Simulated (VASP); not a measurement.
# ScAl (Pm-3m) in VASP: equation of state

Aim: energy against volume of ScAl in PBE, for its equilibrium volume and stiffness.

All numbers are computed with VASP 6.6.1; they aren't measurements. Logs are shortened: lines on timing, memory, paths and dates and some standing lists are left out, and cuts for length are marked.

## Step 1: Starting point

It takes space group Pm-3m (No. 221, cubic). Conventional cell: a = 3.370 Å, b = 3.370 Å, c = 3.370 Å, α = 90.00°, β = 90.00°, γ = 90.00°. Sc (site symmetry m-3m) has 8 Al at 2.92 Å as nearest neighbours. Around Al (site symmetry m-3m) lie 8 Sc at 2.92 Å.

The cell comes from a database or a generator and needn't be the stable form of this composition.

## Step 2: Equation of state, PBE, 17.99 Å³/atom (volume scaled by 0.94)

The input, INCAR:

```
PREC = Accurate
ENCUT = 520
EDIFF = 1E-7
ISMEAR = -1
SIGMA = 0.05
LREAL = False
LASPH = True
NELM = 100
ALGO = Normal
ISIF = 2
LWAVE = False
LCHARG = False
GGA = PE
NBANDS = 14
```

The input, KPOINTS:

```
regular mesh
0
Gamma
  8 8 8
```

The input, POSCAR:

```
ScAl
1.0
    3.3015470325      0.0000000000      0.0000000000
    0.0000000000      3.3015470325      0.0000000000
    0.0000000000      0.0000000000      3.3015470325
Sc Al
1 1
Direct
    0.5000000000      0.5000000000      0.5000000000
    0.0000000000      0.0000000000      0.0000000000
```

Potentials or basis: VASP PAW PBE potentials, release 64 (Sc_sv, Al).

Launch:

```console
cat potpaw_PBE.64/Sc_sv/POTCAR potpaw_PBE.64/Al/POTCAR > POTCAR
mpirun -np 1 vasp_std > vasp.out
```

OUTCAR:

```text
PREC = Accurate
   ENCUT = 520
   EDIFF = 1E-7
   ISMEAR = -1
   LREAL = False
   LASPH = True
   NELM = 100
   ISIF = 2
   GGA = PE

 ion  position               nearest neighbor table
   1  0.500  0.500  0.500-   2 2.86   2 2.86   2 2.86   2 2.86   2 2.86   2 2.86   2 2.86   2 2.86

   2  0.000  0.000  0.000-   1 2.86   1 2.86   1 2.86   1 2.86   1 2.86   1 2.86   1 2.86   1 2.86

  LATTYP: Found a simple cubic cell.
 ALAT       =     3.3015470325

  Lattice vectors:

 A1 = (   3.3015470325,   0.0000000000,   0.0000000000)
 A2 = (   0.0000000000,   3.3015470325,   0.0000000000)
 A3 = (   0.0000000000,   0.0000000000,   3.3015470325)

Analysis of symmetry for initial positions (statically):
=====================================================================
 Subroutine PRICEL returns:
 Original cell was already a primitive cell.

 Routine SETGRP: Setting up the symmetry group for a
 simple cubic supercell.

 Subroutine GETGRP returns: Found 48 space group operations
 (whereof 48 operations were pure point group operations)
 out of a pool of 48 trial point group operations.

The static configuration has the point symmetry O_h .

Analysis of symmetry for dynamics (positions and initial velocities):
=====================================================================
 Subroutine PRICEL returns:
 Original cell was already a primitive cell.

 Routine SETGRP: Setting up the symmetry group for a
 simple cubic supercell.

 Subroutine GETGRP returns: Found 48 space group operations
 (whereof 48 operations were pure point group operations)
 out of a pool of 48 trial point group operations.

The dynamic configuration has the point symmetry O_h .

 Subroutine INISYM returns: Found 48 space group operations
 (whereof 48 operations are pure point group operations),
 and found     1 'primitive' translations

----------------------------------------------------------------------------------------

                                     Primitive cell

  volume of cell :      35.9876

  direct lattice vectors                    reciprocal lattice vectors
     3.301547032  0.000000000  0.000000000     0.302888310  0.000000000  0.000000000
     0.000000000  3.301547032  0.000000000     0.000000000  0.302888310  0.000000000
     0.000000000  0.000000000  3.301547032     0.000000000  0.000000000  0.302888310

  length of vectors
     3.301547032  3.301547032  3.301547032     0.302888310  0.302888310  0.302888310

  position of ions in fractional coordinates (direct lattice)
     0.500000000  0.500000000  0.500000000
     0.000000000  0.000000000  0.000000000

  ion indices of the primitive-cell ions
   primitive index   ion index
                 1           1
                 2           2

----------------------------------------------------------------------------------------

 KPOINTS: regular mesh

Automatic generation of k-mesh.
 Grid dimensions read from file:
 generate k-points for:    8    8    8

 Generating k-lattice:

  Cartesian coordinates                     Fractional coordinates (reciprocal lattice)
     0.037861039  0.000000000  0.000000000     0.125000000  0.000000000  0.000000000
     0.000000000  0.037861039  0.000000000     0.000000000  0.125000000  0.000000000
     0.000000000  0.000000000  0.037861039     0.000000000  0.000000000  0.125000000

  Length of vectors
     0.037861039  0.037861039  0.037861039

  Shift w.r.t. Gamma in fractional coordinates (k-lattice)
     0.000000000  0.000000000  0.000000000

 Subroutine IBZKPT returns following result:
 ===========================================

 Found     35 irreducible k-points:

 Following reciprocal coordinates:
            Coordinates               Weight
  0.000000  0.000000  0.000000      1.000000
  0.125000  0.000000  0.000000      6.000000
  0.250000  0.000000  0.000000      6.000000
  0.375000  0.000000  0.000000      6.000000
  0.500000  0.000000  0.000000      3.000000
  0.125000  0.125000  0.000000     12.000000
[... 27 lines left out ...]
  0.500000  0.500000  0.375000      6.000000
  0.500000  0.500000  0.500000      1.000000
   k-points           NKPTS =     35   k-points in BZ     NKDIM =     35   number of bands    NBANDS=     14
   number of dos      NEDOS =    301   number of ions     NIONS =      2
   total plane-waves  NPLWV =  21952
   dimension x,y,z NGX =    28 NGY =   28 NGZ =   28
   dimension x,y,z NGXF=    56 NGYF=   56 NGZF=   56
   ions per type =               1   1
   NGX,Y,Z   is equivalent  to a cutoff of  14.10, 14.10, 14.10 a.u.
   NGXF,Y,Z  is equivalent  to a cutoff of  28.20, 28.20, 28.20 a.u.
 SYSTEM =  unknown system
   PREC   = accura    normal or accurate (medium, high low for compatibility)
   ISTART =      0    job   : 0-new  1-cont  2-samecut
   ICHARG =      2    charge: 1-file 2-atom 10-const
   ISPIN  =      1    spin polarized calculation?
   LNONCOLLINEAR =      F non collinear calculations
   LSORBIT =      F    spin-orbit coupling
   LASPH  =      T    aspherical Exc in radial PAW
   ENCUT  =  520.0 eV  38.22 Ry    6.18 a.u.   6.14  6.14  6.14*2*pi/ulx,y,z
   NELM   =    100;   NELMIN=  2; NELMDL= -5     # of ELM steps
   EDIFF  = 0.1E-06   stopping-criterion for ELM
   LREAL  =      F    real-space projection
   EDIFFG = 0.1E-05   stopping-criterion for IOM
   NSW    =      0    number of steps for IOM
   IBRION =     -1    ionic relax: 0-MD 1-quasi-New 2-CG
   NFREE  =      0    steps in history (QN), initial steepest desc. (CG)
   ISIF   =      2    stress and relaxation
   ISYM   =      2    0-nonsym 1-usesym 2-fastsym
   POTIM  = 0.5000    time-step for ionic-motion
   TEBEG  =    0.0;   TEEND  =   0.0 temperature during run
   PSTRESS=    0.0 pullay stress
   NELECT =      14.0000    total number of electrons
   NUPDOWN=      -1.0000    fix difference up-down
   EMIN   =  10.00;   EMAX   =-10.00  energy-range for DOS
   EFERMI =   0.00;   METHOD = LEGACY
   ISMEAR =    -1;   SIGMA  =   0.05  broadening in eV -4-tet -1-fermi 0-gaus
   EFERMI_NEDOS =   21; number of points for ismear=-14 and -15
   IALGO  =     38    algorithm
   IMIX   =      4    mixing-type and parameters
     AMIX     =   0.40;   BMIX     =  1.00
     AMIX_MAG =   1.60;   BMIX_MAG =  1.00
  volume/ion in A,a.u.               =      17.99       121.43
  Fermi-wavevector in a.u.,A,eV,Ry     =   1.195088  2.258390 19.432333  1.428236
  Thomas-Fermi vector in A             =   2.331062
   LORBIT       =      0    0 simple, 1 ext, 2 COOP (PROOUT), +10 PAW based schemes
   GGA     = PE    functional components
   LHFCALC =     F    Hartree Fock is set to
   AEXX    =    0.0000 exact exchange contribution
   IVDW    =     0    specifies the selected vdW correction
   LEPSILON=     F    determine dielectric tensor
   LRPA    =     F    only Hartree local field effects (RPA)
 non-spin polarized calculation
  energy-cutoff  :      520.00
  volume of cell :       35.99
 maximum number of plane-waves:       992
 NGX is ok and might be reduce to    28
   NGX = 13   NGY = 13   NGZ = 13

 number of electron      14.0000003 magnetization

 Free energy of the ion-electron system (eV)
  ---------------------------------------------------
  ext. energy  EPLUGINS =         0.00000000
  ---------------------------------------------------
  free energy    TOTEN  =       -10.84034734 eV

  energy without entropy =      -10.83224715  energy(sigma->0) =      -10.83629724

 E-fermi :   6.5541     XC(G=0): -10.5602

 val. band max:        6.5336006076   @ k =   0.5000   0.1250   0.1250
 cond. band min:       6.6001743827   @ k =   0.5000   0.3750   0.1250
 fundamental gap:      0.0665737751
 Fermi energy:         6.5541275659

 k-point     1 :       0.0000    0.0000    0.0000
  band No.  band energies     occupation
      1     -42.7133      2.00000
      2     -21.2967      2.00000
      3     -21.2967      2.00000
      4     -21.2967      2.00000
      5      -2.1556      2.00000
      6       5.7847      2.00000
      7       5.7847      2.00000
      8       9.4564      0.00000
      9       9.4564      0.00000
     10       9.4564      0.00000
     11      10.5602      0.00000
     12      10.5602      0.00000
     13      10.5602      0.00000
     14      15.4851      0.00000

 k-point     2 :       0.1250    0.0000    0.0000
  band No.  band energies     occupation
      1     -42.7104      2.00000
      2     -21.3303      2.00000
      3     -21.2938      2.00000
      4     -21.2938      2.00000
      5      -1.9202      2.00000
      6       5.5484      2.00000
      7       5.9058      2.00000
      8       8.8370      0.00000
      9       8.8370      0.00000
     10       9.4920      0.00000
     11      10.0385      0.00000
     12      11.3319      0.00000
     13      11.3319      0.00000
     14      15.0537      0.00000

 k-point     3 :       0.2500    0.0000    0.0000
  band No.  band energies     occupation
      1     -42.7035      2.00000
      2     -21.4102      2.00000
      3     -21.2866      2.00000
      4     -21.2866      2.00000
      5      -1.2377      2.00000
      6       4.5743      2.00000
      7       6.2307      1.99690
      8       8.0749      0.00000
      9       8.0749      0.00000
     10       9.5801      0.00000
     11       9.7974      0.00000
     12      12.5834      0.00000
     13      12.5834      0.00000
     14      14.0463      0.00000

 k-point     4 :       0.3750    0.0000    0.0000
  band No.  band energies     occupation
      1     -42.6966      2.00000
      2     -21.4890      2.00000
      3     -21.2794      2.00000
      4     -21.2794      2.00000
      5      -0.1823      2.00000
      6       3.0437      2.00000
      7       6.6207      0.41791
      8       7.5655      0.00000
      9       7.5655      0.00000
     10       9.6712      0.00000
     11      10.2946      0.00000
     12      13.0533      0.00000
     13      13.9979      0.00000
     14      13.9979      0.00000

 k-point     5 :       0.5000    0.0000    0.0000
  band No.  band energies     occupation
      1     -42.6938      2.00000
      2     -21.5213      2.00000
      3     -21.2764      2.00000
      4     -21.2764      2.00000
      5       0.8008      2.00000
      6       1.8541      2.00000
      7       6.8105      0.01180
      8       7.3881      0.00000
      9       7.3881      0.00000
     10       9.7099      0.00000
     11      10.6548      0.00000
[... 463 lines left out ...]
 k-point    33 :       0.5000    0.3750    0.3750
  band No.  band energies     occupation
      1     -42.6622      2.00000
      2     -21.4655      2.00000
      3     -21.4334      2.00000
      4     -21.4305      2.00000
      5       2.8260      2.00000
      6       3.9779      2.00000
      7       4.1834      2.00000
      8       7.8943      0.00000
      9       8.2576      0.00000
     10       8.5721      0.00000
     11       9.2226      0.00000
     12      10.8087      0.00000
     13      12.0040      0.00000
     14      13.6831      0.00000

 k-point    34 :       0.5000    0.5000    0.3750
  band No.  band energies     occupation
      1     -42.6596      2.00000
      2     -21.4610      2.00000
      3     -21.4610      2.00000
      4     -21.4278      2.00000
      5       3.2695      2.00000
      6       3.9511      2.00000
      7       3.9511      2.00000
      8       7.2875      0.00000
      9       8.4609      0.00000
     10       9.3935      0.00000
     11       9.3935      0.00000
     12      10.5818      0.00000
     13      11.3911      0.00000
     14      13.7297      0.00000

 k-point    35 :       0.5000    0.5000    0.5000
  band No.  band energies     occupation
      1     -42.6569      2.00000
      2     -21.4566      2.00000
      3     -21.4566      2.00000
      4     -21.4566      2.00000
      5       3.8443      2.00000
      6       3.8443      2.00000
      7       3.8443      2.00000
      8       6.3787      1.94184
      9       9.6625      0.00000
     10       9.6625      0.00000
     11       9.6625      0.00000
     12      10.5930      0.00000
     13      10.5930      0.00000
     14      13.7400      0.00000

------------------------ aborting loop because EDIFF is reached ----------------------------------------

  FORCE on cell =-STRESS in cart. coord.  units (eV):
  Direction    XX          YY          ZZ          XY          YZ          ZX
  --------------------------------------------------------------------------------------
  -------------------------------------------------------------------------------------
  Total        1.4046790      1.4046790      1.4046790     -0.0000000     -0.0000000     -0.0000000
  in kB       62.5367359     62.5367359     62.5367359     -0.0000000     -0.0000000     -0.0000000
  external PRESSURE =      62.5367359 kB  Pullay stress =       0.0000000 kB

 VOLUME and BASIS-vectors are now :
 -----------------------------------------------------------------------------
  energy-cutoff  :      520.00
  volume of cell :       35.99
      direct lattice vectors                 reciprocal lattice vectors
     3.301547032  0.000000000  0.000000000     0.302888310  0.000000000  0.000000000
     0.000000000  3.301547032  0.000000000     0.000000000  0.302888310  0.000000000
     0.000000000  0.000000000  3.301547032     0.000000000  0.000000000  0.302888310

 POSITION                                       TOTAL-FORCE (eV/Angst)
 -----------------------------------------------------------------------------------
      1.65077      1.65077      1.65077         0.000000      0.000000      0.000000
      0.00000      0.00000      0.00000         0.000000      0.000000      0.000000
 -----------------------------------------------------------------------------------
    total drift:                                0.000000      0.000000      0.000000

  FREE ENERGIE OF THE ION-ELECTRON SYSTEM (eV)
  ---------------------------------------------------
  free  energy   TOTEN  =       -10.8403473351 eV

  energy  without entropy=      -10.8322471460  energy(sigma->0) =      -10.83629724
```

Run time: 16 s. Hardware: 1 thread of Intel Xeon Platinum 8488C (Sapphire Rapids), shared host; peak memory 0.16 GiB.

What came out:

| Property | Result |
| --- | --- |
| Free energy | -10.8403 eV |
| Pressure | 6.3 GPa |
| Band gap on the k mesh | none (metal or under the smearing width) |

## Step 3: Equation of state, PBE, 18.38 Å³/atom (volume scaled by 0.96)

The input, INCAR:

```
SYSTEM = ScAl
  PREC = Accurate
  ENCUT = 520
  EDIFF = 1E-7
  ISMEAR = -1
  SIGMA = 0.05
  LREAL = .False.
  LASPH = .True.
  NELM = 60
  ALGO = Normal
  ISIF = 2
  LWAVE = .False.
  LCHARG = .False.
  GGA = PE
  NBANDS = 14
```

The input, KPOINTS:

```
Automatic mesh
0
Gamma
  8 8 8
  0 0 0
```

The input, POSCAR:

```
ScAl
1.0
    3.3247981298      0.0000000000      0.0000000000
    0.0000000000      3.3247981298      0.0000000000
    0.0000000000      0.0000000000      3.3247981298
Sc Al
1 1
Direct
    0.5000000000      0.5000000000      0.5000000000
    0.0000000000      0.0000000000      0.0000000000
```

Potentials or basis: VASP PAW PBE potentials, release 64 (Sc_sv, Al).

Launch:

```console
cat potpaw_PBE.64/Sc_sv/POTCAR potpaw_PBE.64/Al/POTCAR > POTCAR
mpirun -np 1 vasp_std > vasp.out
```

Run time: 16 s. Hardware: 1 thread of Intel Xeon Platinum 8488C (Sapphire Rapids), shared host; peak memory 0.15 GiB.

The run converged. Its results:

```
Free energy            : -10.8655 eV
Pressure               : 4.2 GPa
Band gap on the k mesh : none (metal or under the smearing width)
```

(Part 1 of 2 ends here.)
